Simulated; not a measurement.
# MnPd: further runs on the relaxed cell, part 3 of 4

This session takes MnPd and sets out to relax it again with other functionals.

DFT PBE, scalar-relativistic, plane waves, PAW. Steps at another level of theory say so in their titles or inputs.

## 4. Relaxing with PBE+D3(BJ)

Contents of input.yaml:

```yaml
crystal:
  lattice:
    - [3.010586246, 0.0, 0.0]
    - [0.0, 3.010586246, 0.0]
    - [0.0, 0.0, 3.3487927821]
  atoms:
    - { symbol: Mn, position: [0.0, 0.0, 0.0], spin: 4.34 }
    - { symbol: Pd, position: [0.5, 0.5, 0.5], spin: 0.4 }
basis:
  ecutwfc: 420
kpoints:
  mp_grid: { grid: [14, 14, 12] }
hamiltonian:
  xc: pbe
  dispersion: d3bj
scf:
  occupations: { method: gaussian, width: 0.1 }
output:
  forces: true
  stress: true
  eigenvalues: true
  populations: true
magnetization:
  spin_polarized: true
relax:
  adjacent_minimum: "off"
  f_tol: 0.005
  max_steps: 50
  cell: { stress_tol: 0.05 }
```

Launch:

```
$ dft run input.yaml --threads 1 --pin off --max-ram 2560MiB --backend cpu --events-out ev --progress --plain --runs-dir out
```

The program printed:

```text
Warning: RAYON_NUM_THREADS=1 ignored (pool sized by the plan → 1); use --threads N
Engine: dft, x86_64-unknown-linux-gnu
Pseudopotentials: kind: paw
Pseudopotential: Mn, paw, valence charge 15, recommended cutoff 420 eV (normal), Mn.paw
Pseudopotential: Pd, paw, valence charge 18, recommended cutoff 420 eV (normal), Pd.paw
Functional definition: PBE
  parameter kappa = 0.804
  parameter beta = 0.06672455060314922
  exchange = pbe_x(kappa = kappa, mu = beta*pi^2/3)
  correlation = pbe_c(beta = beta)
Crystal: 2 atoms, lattice volume = 30.352 Å³
Basis set: ecut = 420 eV, 595 PW (Γ), exchange–correlation on 48×48×48 points (8 copies of the dense FFT grid, shifted against one another)
Bands: 23, of which v1, the nominal top of the filled ones, is band 17 counted from 1 (16 counted from 0)
Symmetry: 16 space group operations
Space group: P4/mmm (ITA 123), of the structure as read, at distance tolerance 3.1e-5 Å
Magnetic group: BNS 123.339 (UNI 999), of the structure as read, at distance tolerance 3.1e-5 Å
k-points: 252 of 2352
Non-local potential: Mn, projectors of the file, l = 0: 3, l = 1: 2, l = 2: 3, l = 3: 1
Non-local potential: Pd, projectors of the file, l = 0: 2, l = 1: 2, l = 2: 2, l = 3: 1
PAW form: soft (Blöchl's): semilocal exchange-correlation on the pseudo side does not see the compensation charge
PAW one-centre angular grid: Mn, 590 points (default); XC on 64 Gauss nodes
PAW one-centre angular grid: Pd, 590 points (default); XC on 64 Gauss nodes
Initial density: superposition of atomic densities (chi_scale 0.1, normalization cell)
Starting moments: Σ|m| = 4.74 μB on 2 of 2 sites
Initial wavefunctions: pseudopotential atomic-orbital guess
Functional: x = pbe(κ = 0.804, μ = 0.2195149727645171), c = pbe(β = 0.06672455060314922)
SCF iter   1: F=—  HF=-10874.744605 eV  |F-HF|=—  |Δ(HF+E_count)|=         —  Δρ=1.18e-1 (↑9.46e-2 ↓1.18e-1)  dr2=1.93e1  dr2_m=6.65e-2  M=4.475 μB ∫|m|=4.511 μB  β_m=0.30  ethr=3.10e-3  ⟨swp⟩=4.6  Hψ=43684  notcnv=0
Mixer restart at iter 1: flushing history
preconditioner: auto → none  [metal: Δε(μ)=0.003 eV  Ē_g=8.282 eV  σ=0.100 eV  W_gap=0.02  n_scr=6 (ndim 8)  ℏωp=27.8 eV  f_vac=0.000  D(μ)=1.21/eV (n_scr^D=6)  sad-step TF]
SCF iter   2: F=—  HF=-10873.182906 eV  |F-HF|=—  |Δ(HF+E_count)|=    1.56e0  Δρ=4.22e-2 (↑3.38e-2 ↓4.22e-2)  dr2=2.58e0  dr2_m=1.72e-2  M=4.471 μB ∫|m|=4.521 μB  β_m=0.37  ethr=3.10e-3  ⟨swp⟩=2.8  Hψ=25767  notcnv=0  defer=680
SCF iter   3: F=—  HF=-10872.887949 eV  |F-HF|=—  |Δ(HF+E_count)|=   2.95e-1  Δρ=1.31e-2 (↑1.28e-2 ↓1.31e-2)  dr2=9.39e-2  dr2_m=5.66e-3  M=4.446 μB ∫|m|=4.509 μB  β_m=0.46  ethr=3.10e-3  ⟨swp⟩=2.3  Hψ=20182  notcnv=0  defer=678
SCF iter   4: F=—  HF=-10872.886720 eV  |F-HF|=—  |Δ(HF+E_count)|=         —  Δρ=5.90e-3 (↑5.71e-3 ↓5.90e-3)  dr2=1.84e-2  dr2_m=1.07e-3  M=4.438 μB ∫|m|=4.508 μB  β_m=0.46  ethr=2.85e-4  ⟨swp⟩=2.5  Hψ=23289  notcnv=0  defer=668
Mixer restart at iter 4: flushing history
SCF iter   5: F=—  HF=-10872.887374 eV  |F-HF|=—  |Δ(HF+E_count)|=   6.54e-4  Δρ=4.32e-3 (↑4.32e-3 ↓3.12e-3)  dr2=5.02e-3  dr2_m=1.71e-3  M=4.439 μB ∫|m|=4.514 μB  β_m=0.48  ethr=5.57e-5  ⟨swp⟩=2.0  Hψ=20790  notcnv=0  defer=670
SCF iter   6: F=—  HF=-10872.891156 eV  |F-HF|=—  |Δ(HF+E_count)|=   3.78e-3  Δρ=2.68e-3 (↑1.18e-3 ↓2.68e-3)  dr2=2.75e-3  dr2_m=3.58e-4  M=4.434 μB ∫|m|=4.511 μB  β_m=0.53  ethr=1.52e-5  ⟨swp⟩=2.4  Hψ=21480  notcnv=0  defer=668
SCF iter   7: F=—  HF=-10872.895739 eV  |F-HF|=—  |Δ(HF+E_count)|=   4.58e-3  Δρ=1.79e-3 (↑1.79e-3 ↓6.28e-4)  dr2=1.35e-3  dr2_m=1.78e-4  M=4.434 μB ∫|m|=4.515 μB  β_m=0.46  ethr=8.33e-6  ⟨swp⟩=2.0  Hψ=21453  notcnv=0  defer=670
SCF iter   8: F=—  HF=-10872.895544 eV  |F-HF|=—  |Δ(HF+E_count)|=   1.95e-4  Δρ=6.97e-4 (↑5.07e-4 ↓6.97e-4)  dr2=1.38e-4  dr2_m=7.84e-5  M=4.433 μB ∫|m|=4.514 μB  β_m=0.56  ethr=4.10e-6  ⟨swp⟩=2.1  Hψ=15710  notcnv=0  defer=670
SCF iter   9: F=—  HF=-10872.895818 eV  |F-HF|=—  |Δ(HF+E_count)|=   2.74e-4  Δρ=1.87e-4 (↑1.77e-4 ↓1.87e-4)  dr2=7.72e-6  dr2_m=7.41e-6  M=4.432 μB ∫|m|=4.514 μB  β_m=0.70  ethr=4.18e-7  ⟨swp⟩=2.0  Hψ=15909  notcnv=0  defer=670
SCF iter  10: F=—  HF=-10872.895829 eV  |F-HF|=—  |Δ(HF+E_count)|=   1.10e-5  Δρ=3.45e-5 (↑3.45e-5 ↓1.10e-5)  dr2=5.59e-7  dr2_m=6.62e-8  M=4.432 μB ∫|m|=4.514 μB  β_m=0.70  ethr=2.34e-8  ⟨swp⟩=2.4  Hψ=17812  notcnv=0  defer=670
SCF iter  11: F=—  HF=-10872.895829 eV  |F-HF|=—  |Δ(HF+E_count)|=   3.30e-8  Δρ=4.05e-6 (↑4.05e-6 ↓3.33e-6)  dr2=7.34e-9  dr2_m=2.23e-9  M=4.432 μB ∫|m|=4.514 μB  β_m=0.85  ethr=1.70e-9  ⟨swp⟩=1.9  Hψ=13538  notcnv=0  defer=670
SCF iter  12: F=-10872.895829 eV  HF=-10872.895829 eV  |F-HF|=1.86e-9  |Δ(HF+E_count)|=   4.78e-9  Δρ=1.67e-6 (↑1.16e-6 ↓1.67e-6)  dr2=2.23e-9  dr2_m=1.80e-10  M=4.432 μB ∫|m|=4.514 μB  ethr=2.22e-11  ⟨swp⟩=5.2  Hψ=41619  notcnv=0
SCF 1 converged in 12 iterations: F = -10872.895829 eV  dr2 = 2.23e-9
relax step   1: F+E_penalty+E_count = -10872.89582886 eV  Δ(F+E_penalty+E_count) = +0.000e0 eV  max|allowed force component| = 2.524e-29 eV/Å  Δτ_max = 0.0000 Å  P = -4.792 GPa  Ω = 30.352 Å³  (12 SCF iters, dr2 threshold 1.00e-7 eV, accepted)
Crystal: 2 atoms, lattice volume = 28.875 Å³
Basis set: ecut = 420 eV, 559 PW (Γ), exchange–correlation on 48×48×48 points (8 copies of the dense FFT grid, shifted against one another)
Initial density: handed on by an earlier stage of this run
Starting moments: Σ|m| = 4.74 μB on 2 of 2 sites; this step starts from the density that it was given
Initial wavefunctions: those handed on with the density
iter 1 solved again at ethr=1.09e-4 eV; its pass at ethr=3.10e-3 eV (dr2=3.59e-2 eV) is discarded
SCF iter   1: F=—  HF=-10872.912918 eV  |F-HF|=—  |Δ(HF+E_count)|=         —  Δρ=7.50e-3 (↑4.33e-3 ↓7.50e-3)  dr2=3.58e-2  dr2_m=5.01e-3  M=4.407 μB ∫|m|=4.477 μB  β_m=0.30  ethr=1.09e-4  ⟨swp⟩=1.0  Hψ=63480  notcnv=0
preconditioner: auto → none  [metal: Δε(μ)=0.006 eV  Ē_g=9.156 eV  σ=0.100 eV  W_gap=0.03  n_scr=6 (ndim 8)  ℏωp=28.5 eV  f_vac=0.000  D(μ)=0.73/eV (n_scr^D=6)]
SCF iter   2: F=—  HF=-10872.909905 eV  |F-HF|=—  |Δ(HF+E_count)|=   3.01e-3  Δρ=4.94e-3 (↑4.94e-3 ↓2.48e-3)  dr2=2.66e-3  dr2_m=2.78e-3  M=4.403 μB ∫|m|=4.473 μB  β_m=0.31  ethr=1.08e-4  ⟨swp⟩=2.0  Hψ=18572  notcnv=0
SCF iter   3: F=—  HF=-10872.908889 eV  |F-HF|=—  |Δ(HF+E_count)|=   1.02e-3  Δρ=2.27e-3 (↑1.97e-3 ↓2.27e-3)  dr2=8.44e-4  dr2_m=9.48e-4  M=4.404 μB ∫|m|=4.475 μB  β_m=0.42  ethr=8.07e-6  ⟨swp⟩=2.8  Hψ=19252  notcnv=0  defer=1
SCF iter   4: F=—  HF=-10872.909461 eV  |F-HF|=—  |Δ(HF+E_count)|=   5.72e-4  Δρ=1.21e-3 (↑1.21e-3 ↓6.34e-4)  dr2=9.26e-5  dr2_m=2.07e-4  M=4.402 μB ∫|m|=4.474 μB  β_m=0.43  ethr=2.56e-6  ⟨swp⟩=2.3  Hψ=17185  notcnv=0  defer=2
SCF iter   5: F=—  HF=-10872.909555 eV  |F-HF|=—  |Δ(HF+E_count)|=   9.41e-5  Δρ=1.81e-4 (↑1.48e-4 ↓1.81e-4)  dr2=1.13e-5  dr2_m=3.80e-6  M=4.402 μB ∫|m|=4.475 μB  β_m=0.69  ethr=2.80e-7  ⟨swp⟩=2.8  Hψ=20279  notcnv=0  defer=1
SCF iter   6: F=—  HF=-10872.909582 eV  |F-HF|=—  |Δ(HF+E_count)|=   2.67e-5  Δρ=2.01e-5 (↑2.01e-5 ↓1.64e-5)  dr2=2.20e-7  dr2_m=2.99e-8  M=4.401 μB ∫|m|=4.475 μB  β_m=0.71  ethr=3.43e-8  ⟨swp⟩=2.0  Hψ=15865  notcnv=0  defer=1
SCF iter   7: F=—  HF=-10872.909582 eV  |F-HF|=—  |Δ(HF+E_count)|=   7.79e-8  Δρ=5.95e-6 (↑5.90e-6 ↓5.95e-6)  dr2=3.76e-8  dr2_m=2.15e-9  M=4.401 μB ∫|m|=4.475 μB  β_m=0.78  ethr=6.66e-10  ⟨swp⟩=2.1  Hψ=16284  notcnv=0  defer=1
SCF iter   8: F=-10872.909582 eV  HF=-10872.909582 eV  |F-HF|=1.49e-10  |Δ(HF+E_count)|=   8.62e-9  Δρ=1.15e-6 (↑6.11e-7 ↓1.15e-6)  dr2=3.68e-10  dr2_m=1.32e-10  M=4.401 μB ∫|m|=4.475 μB  ethr=1.14e-10  ⟨swp⟩=2.4  Hψ=34454  notcnv=0
the search or the solves at the SCF's close seem to have found levels that the self-consistency loop had missed (the run counts 3). By its estimate they hold under 1e-12 electrons; where the run keeps them, the occupations were computed again with them
SCF 2 converged in 8 iterations: F = -10872.909582 eV  dr2 = 3.68e-10
relax step   2: F+E_penalty+E_count = -10872.90958213 eV  Δ(F+E_penalty+E_count) = -1.375e-2 eV  max|allowed force component| = 2.339e-28 eV/Å  Δτ_max = 0.0000 Å  P = +2.319 GPa  Ω = 28.875 Å³  energy of the carried Pulay correction = +6.597e-4 eV  (8 SCF iters, dr2 threshold 2.00e-7 eV, accepted)
Crystal: 2 atoms, lattice volume = 29.340 Å³
iter 1 solved again at ethr=1.13e-5 eV; its pass at ethr=3.10e-3 eV (dr2=3.74e-3 eV) is discarded
SCF iter   1: F=—  HF=-10872.912778 eV  |F-HF|=—  |Δ(HF+E_count)|=         —  Δρ=2.45e-3 (↑1.40e-3 ↓2.45e-3)  dr2=3.84e-3  dr2_m=5.48e-4  M=4.409 μB ∫|m|=4.487 μB  β_m=0.30  ethr=1.13e-5  ⟨swp⟩=1.0  Hψ=55227  notcnv=0
preconditioner: auto → none  [metal: Δε(μ)=0.003 eV  Ē_g=9.072 eV  σ=0.100 eV  W_gap=0.02  n_scr=6 (ndim 8)  ℏωp=28.3 eV  f_vac=0.000  D(μ)=0.75/eV (n_scr^D=6)]
SCF iter   2: F=—  HF=-10872.912466 eV  |F-HF|=—  |Δ(HF+E_count)|=   3.12e-4  Δρ=1.60e-3 (↑1.60e-3 ↓8.46e-4)  dr2=2.72e-4  dr2_m=3.09e-4  M=4.411 μB ∫|m|=4.488 μB  β_m=0.32  ethr=1.13e-5  ⟨swp⟩=2.0  Hψ=15281  notcnv=0
SCF iter   3: F=—  HF=-10872.912366 eV  |F-HF|=—  |Δ(HF+E_count)|=   9.99e-5  Δρ=7.26e-4 (↑6.64e-4 ↓7.26e-4)  dr2=8.05e-5  dr2_m=1.04e-4  M=4.410 μB ∫|m|=4.487 μB  β_m=0.43  ethr=8.24e-7  ⟨swp⟩=2.3  Hψ=17974  notcnv=0
SCF iter   4: F=—  HF=-10872.912435 eV  |F-HF|=—  |Δ(HF+E_count)|=   6.89e-5  Δρ=3.84e-4 (↑3.84e-4 ↓2.05e-4)  dr2=9.19e-6  dr2_m=2.17e-5  M=4.411 μB ∫|m|=4.488 μB  β_m=0.44  ethr=2.44e-7  ⟨swp⟩=2.5  Hψ=18298  notcnv=0
SCF iter   5: F=—  HF=-10872.912445 eV  |F-HF|=—  |Δ(HF+E_count)|=   9.55e-6  Δρ=6.75e-5 (↑4.37e-5 ↓6.75e-5)  dr2=1.06e-6  dr2_m=4.68e-7  M=4.411 μB ∫|m|=4.487 μB  β_m=0.69  ethr=2.78e-8  ⟨swp⟩=2.6  Hψ=19980  notcnv=0
SCF iter   6: F=—  HF=-10872.912448 eV  |F-HF|=—  |Δ(HF+E_count)|=   3.12e-6  Δρ=1.94e-5 (↑1.06e-5 ↓1.94e-5)  dr2=3.57e-7  dr2_m=1.07e-8  M=4.411 μB ∫|m|=4.487 μB  β_m=0.70  ethr=3.21e-9  ⟨swp⟩=2.2  Hψ=17505  notcnv=0
SCF iter   7: F=—  HF=-10872.912448 eV  |F-HF|=—  |Δ(HF+E_count)|=   1.74e-8  Δρ=1.71e-6 (↑1.32e-6 ↓1.71e-6)  dr2=1.17e-9  dr2_m=2.86e-10  M=4.411 μB ∫|m|=4.487 μB  β_m=0.82  ethr=1.08e-9  ⟨swp⟩=2.0  Hψ=15005  notcnv=0
SCF iter   8: F=-10872.912448 eV  HF=-10872.912448 eV  |F-HF|=7.28e-12  |Δ(HF+E_count)|=   1.74e-9  Δρ=3.12e-7 (↑2.06e-7 ↓3.12e-7)  dr2=2.51e-11  dr2_m=1.10e-11  M=4.411 μB ∫|m|=4.487 μB  ethr=3.55e-12  ⟨swp⟩=1.7  Hψ=33059  notcnv=0
the search or the solves at the SCF's close seem to have found levels that the self-consistency loop had missed (the run counts 1). By its estimate they hold under 1e-12 electrons; where the run keeps them, the occupations were computed again with them
SCF 3 converged in 8 iterations: F = -10872.912448 eV  dr2 = 2.51e-11
relax step   3: F+E_penalty+E_count = -10872.91244808 eV  Δ(F+E_penalty+E_count) = -2.866e-3 eV  max|allowed force component| = 2.497e-28 eV/Å  Δτ_max = 0.0000 Å  P = -0.159 GPa  Ω = 29.340 Å³  energy of the carried Pulay correction = +4.486e-4 eV  (8 SCF iters, dr2 threshold 2.00e-7 eV, accepted)
[... 9 lines left out ...]
relax step   4: F+E_penalty+E_count = -10872.91247933 eV  Δ(F+E_penalty+E_count) = -3.125e-5 eV  max|allowed force component| = 3.155e-30 eV/Å  Δτ_max = 0.0000 Å  P = -0.004 GPa  Ω = 29.309 Å³  energy of the carried Pulay correction = +4.624e-4 eV  (5 SCF iters, dr2 threshold 7.46e-8 eV, accepted)
Basis set: ecut = 420 eV, 559 PW (Γ), exchange–correlation on 40×40×48 points (8 copies of the dense FFT grid, shifted against one another)
Initial wavefunctions: pseudopotential atomic-orbital guess (no wavefunctions were taken with the density)
iter 1 solved again at ethr=6.26e-9 eV; its pass at ethr=3.10e-3 eV (dr2=2.07e-6 eV) is discarded
SCF iter   1: F=—  HF=-10872.911960 eV  |F-HF|=—  |Δ(HF+E_count)|=         —  Δρ=6.80e-5 (↑5.49e-5 ↓6.80e-5)  dr2=2.80e-6  dr2_m=1.65e-7  M=4.411 μB ∫|m|=4.487 μB  β_m=0.65  ethr=6.26e-9  ⟨swp⟩=3.4  Hψ=81286  notcnv=0
preconditioner: auto → none  [metal: Δε(μ)=0.007 eV  Ē_g=9.072 eV  σ=0.100 eV  W_gap=0.04  n_scr=2 (ndim 8)  ℏωp=28.3 eV  f_vac=0.000  D(μ)=0.74/eV (n_scr^D=6)]
SCF iter   2: F=—  HF=-10872.911958 eV  |F-HF|=—  |Δ(HF+E_count)|=   1.45e-6  Δρ=5.38e-5 (↑5.38e-5 ↓4.09e-5)  dr2=2.45e-6  dr2_m=4.53e-8  M=4.411 μB ∫|m|=4.487 μB  β_m=0.37  ethr=6.26e-9  ⟨swp⟩=2.0  Hψ=19964  notcnv=0
SCF iter   3: F=—  HF=-10872.911959 eV  |F-HF|=—  |Δ(HF+E_count)|=   2.80e-7  Δρ=1.92e-5 (↑1.76e-5 ↓1.92e-5)  dr2=8.33e-8  dr2_m=2.43e-8  M=4.411 μB ∫|m|=4.487 μB  β_m=0.56  ethr=6.26e-9  ⟨swp⟩=2.0  Hψ=15943  notcnv=0
SCF iter   4: F=—  HF=-10872.911959 eV  |F-HF|=—  |Δ(HF+E_count)|=   6.40e-7  Δρ=1.13e-5 (↑4.12e-6 ↓1.13e-5)  dr2=6.97e-8  dr2_m=5.81e-9  M=4.411 μB ∫|m|=4.487 μB  β_m=0.60  ethr=2.52e-10  ⟨swp⟩=2.2  Hψ=18608  notcnv=0
SCF iter   5: F=—  HF=-10872.911959 eV  |F-HF|=—  |Δ(HF+E_count)|=   1.84e-7  Δρ=8.78e-6 (↑7.46e-6 ↓8.78e-6)  dr2=2.30e-8  dr2_m=1.37e-8  M=4.411 μB ∫|m|=4.487 μB  β_m=0.80  ethr=2.11e-10  ⟨swp⟩=2.0  Hψ=17147  notcnv=0
SCF iter   6: F=—  HF=-10872.911959 eV  |F-HF|=—  |Δ(HF+E_count)|=   1.43e-7  Δρ=2.14e-6 (↑2.14e-6 ↓5.56e-7)  dr2=1.36e-9  dr2_m=3.46e-10  M=4.411 μB ∫|m|=4.487 μB  β_m=0.84  ethr=6.96e-11  ⟨swp⟩=2.1  Hψ=19334  notcnv=0
SCF iter   7: F=—  HF=-10872.911959 eV  |F-HF|=—  |Δ(HF+E_count)|=  6.18e-11  Δρ=1.90e-7 (↑1.90e-7 ↓1.52e-7)  dr2=5.02e-11  dr2_m=7.21e-13  M=4.411 μB ∫|m|=4.487 μB  β_m=0.76  ethr=4.13e-12  ⟨swp⟩=2.0  Hψ=15927  notcnv=0
SCF iter   8: F=—  HF=-10872.911959 eV  |F-HF|=—  |Δ(HF+E_count)|=  2.73e-11  Δρ=6.44e-8 (↑6.44e-8 ↓4.02e-8)  dr2=2.85e-12  dr2_m=1.27e-13  M=4.411 μB ∫|m|=4.487 μB  β_m=0.88  ethr=1.00e-12  ⟨swp⟩=1.4  Hψ=12313  notcnv=0
SCF iter   9: F=-10872.911959 eV  HF=-10872.911959 eV  |F-HF|=1.82e-12  |Δ(HF+E_count)|=  1.27e-11  Δρ=6.64e-8 (↑6.41e-8 ↓6.64e-8)  dr2=4.20e-12  dr2_m=4.71e-14  M=4.411 μB ∫|m|=4.487 μB  ethr=1.00e-12  ⟨swp⟩=3.3  Hψ=42549  notcnv=0
SCF 5 converged in 9 iterations: F = -10872.911959 eV  dr2 = 4.20e-12
relax step   5: F+E_penalty+E_count = -10872.91195948 eV  Δ(F+E_penalty+E_count) = +5.198e-4 eV  max|allowed force component| = 3.155e-30 eV/Å  Δτ_max = 0.0000 Å  P = +0.014 GPa  Ω = 29.309 Å³  stress off target by 2.97e-2 GPa  SCF on the basis re-selected at this cell (its energy is not comparable with the rows above)  (9 SCF iters)
basis re-selected at this cell: Δ(F+E_penalty+E_count) = +5.198e-4 eV, ΔP = +0.018 GPa vs the last step (what re-selecting the basis moved, of the pressure what is left beyond the Pulay correction that the steps carried, after the strain that the cell walked since its last selection, with what the two solves' SCF thresholds leave and, on support functions, any second-order correction that the steps lacked; it is no measure of the basis error at this ecutwfc). The dense FFT grid was sized anew with the basis: this SCF ran on 20×20×24 points, the steps before it on 24×24×24, so part of this shift can come from that change (see relax.cell in the input reference). This SCF's stress stands 2.97e-2 GPa from its target on what of the cell is left free (relax.cell.stress_tol is 5.00e-2 GPa) and its largest allowed force component is 3.16e-30 eV/Å (relax.f_tol is 5.00e-3 eV/Å): within both
SCF converged after 9 iterations
Magnetization: 4.4106 μB (18.7053 up, 14.2947 down)
Absolute magnetization: 4.4868 μB (∫|ρ↑−ρ↓|, with the PAW one-centre terms)
Spin contamination: 0.0803 ħ² per cell (⟨S²⟩ above its minimum at these occupations)
Per-site moments (μB) at R_I (Å): [(3.899233466137575, 1.104452191853607), (0.37852400360262545, 1.104452191853607)]
Free energy (F): -10872.911959 eV
Harris-Foulkes:  -10872.911959 eV  (|F-HF|=1.82e-12)
Internal energy: -10872.908271 eV  (E = F + TS)
E sigma→0 (E₀):  -10872.910115 eV
Entropy (-TS):   -0.003689 eV (-1.844 meV/atom)
Fermi energy:    17.877253 eV
--- Per-component energies (eV) ---
  E_band       = -382.801735
  E_kinetic    = 815.011801
  E_local      = -3663.681314  (includes V_loc(G=0)·N_el)
  E_nonlocal   = 464.872666
  E_hartree    = 1495.420759
  E_xc         = -281.534037
  E_vxc        = -355.997813  (∫ρ·V_xc dr)
  E_paw        = -5054.167269  (= ΣΔE_a)
  E_vpaw       = -633.848659  (= ΣTr[D̂ρ^β])
  E_aug_tail   = 0.000213  (compensation charges beyond the density's cutoff)
  E_ewald      = -4647.928868
  E_disp       = -0.902223  (pairwise vdW)
  E_smearing   = -0.003689  (= −TS)
  E_closure    = -0.000000  (closes the sum)
  Σ components = -10872.911959   (vs F -10872.911959, Δ=0.00e0)
--- Forces (eV/Å), atoms counted from 1 ---
  atom   1  Mn     0.00000000     0.00000000     0.00000000
  atom   2  Pd     0.00000000     0.00000000     0.00000000
  max |Σ_I F_I| component: 6.31e-30 eV/Å
--- Stress (GPa, compression-positive) ---
        0.005586       0.000000       0.000000
        0.000000       0.005586       0.000000
        0.000000       0.000000       0.029678
  P = ⅓ Tr σ = 0.0136 GPa (0.136 kbar)
--- Band table (eV; the first three rows and the last of 504) ---
  k-point 0 ↑: bands = ["-67.1226", "-63.3876", "-32.8595", "-32.8238", "-32.8238", "-32.0905", "-32.0905", "-32.0885", "9.6667", "12.2418", "12.3280", "14.3785", "14.3785", "14.9539", "15.6430", "16.2658", "16.9440", "17.1257", "17.1257", "23.4029", "26.7858", "26.7858", "30.5486"]
  k-point 1 ↑: bands = ["-67.1225", "-63.3876", "-32.8595", "-32.8227", "-32.8227", "-32.0915", "-32.0915", "-32.0915", "9.7773", "12.2935", "12.3729", "14.3945", "14.3945", "14.9842", "15.5829", "16.2593", "16.9075", "17.0272", "17.0272", "22.8026", "27.0103", "27.0103", "31.1996"]
  k-point 2 ↑: bands = ["-67.1222", "-63.3875", "-32.8592", "-32.8195", "-32.8195", "-32.0998", "-32.0944", "-32.0944", "10.1021", "12.4369", "12.5051", "14.4443", "14.4443", "15.0734", "15.4094", "16.2397", "16.7632", "16.7632", "16.8012", "21.4572", "27.6496", "27.6496", "32.5108"]
  k-point 251 ↓: bands = ["-66.7701", "-59.1223", "-32.5490", "-32.5490", "-32.5047", "-27.9939", "-27.9939", "-27.9452", "13.2774", "13.5988", "13.5988", "16.3537", "16.7228", "16.8823", "17.0756", "17.0756", "20.2407", "20.5914", "26.0868", "26.0868", "26.2415", "26.2415", "26.4916"]
--- Relaxed structure (4 steps of the walk, 4 accepted, 1 SCFs on fresh bases) ---
  F+E_penalty+E_count = -10872.91195948 eV   max|allowed force component| = 3.155e-30 eV/Å   (the final SCF, on the basis selected at the relaxed cell)
  cell:  # Å, volume = 29.3095 Å³
    - [2.9724336442364354, -9.293902014296086e-35, 0.0]
    - [-9.293902014296086e-35, 2.9724336442364354, 0.0]
    - [0.0, 0.0, 3.3172943264480144]
  atoms:
    - { symbol: Mn, position: [6.24725820034076e-38, -1.0307976030562253e-36, 0.0] }
    - { symbol: Pd, position: [0.5, 0.5, 0.5] }
--- Löwdin populations: 2 sites ---
  site symbol       q [e]    m [muB]
     0     Mn     14.9479     4.1218
     1     Pd     17.4097     0.3547
  spilling = 0.019469 (of n_electrons = 33.000000)
```

Wall time 4.2 min (1 thread of Intel Xeon at 2.50GHz (Skylake/Cascade Lake), shared host); peak memory 0.59 GiB.

The steps of the relaxation:

```csv
step,energy from step 1 (eV/cell),largest force component (eV/Å),pressure (GPa),volume (Å³)
1,0.0000,0.0000,-4.79,30.35
2,-0.0138,0.0000,2.32,28.87
3,-0.0166,0.0000,-0.16,29.34
4,-0.0167,0.0000,0.00,29.31
5,-0.0161,0.0000,0.01,29.31
```

Step 1 is the start. Step 5 repeats the geometry before it on a plane-wave basis chosen anew for that cell, so its energy need not be comparable with the rows above.

|  | before | after | change |
| --- | --- | --- | --- |
| a (Å) | 3.011 | 2.972 | -1.3 % |
| b (Å) | 3.011 | 2.972 | -1.3 % |
| c (Å) | 3.349 | 3.317 | -0.9 % |
| volume (Å³/atom) | 15.18 | 14.65 | -3.4 % |
| shortest distance (Å) | 2.708 | 2.677 | -1.1 % |
| space group (0.01 Å) | P4/mmm | P4/mmm | same |

Forces and stress were held to the start's 16 operations: a distortion of lower symmetry was not tested.

Site by site:

```tsv
atom	moment in the atom's sphere (μB)	Löwdin electrons
Mn1	3.90	14.95
Pd2	0.38	17.41
```

The Löwdin counts miss 0.64 of the 33 electrons, which the atomic orbitals do not span, so they are no charges.

(Part 3 of 4 ends here.)
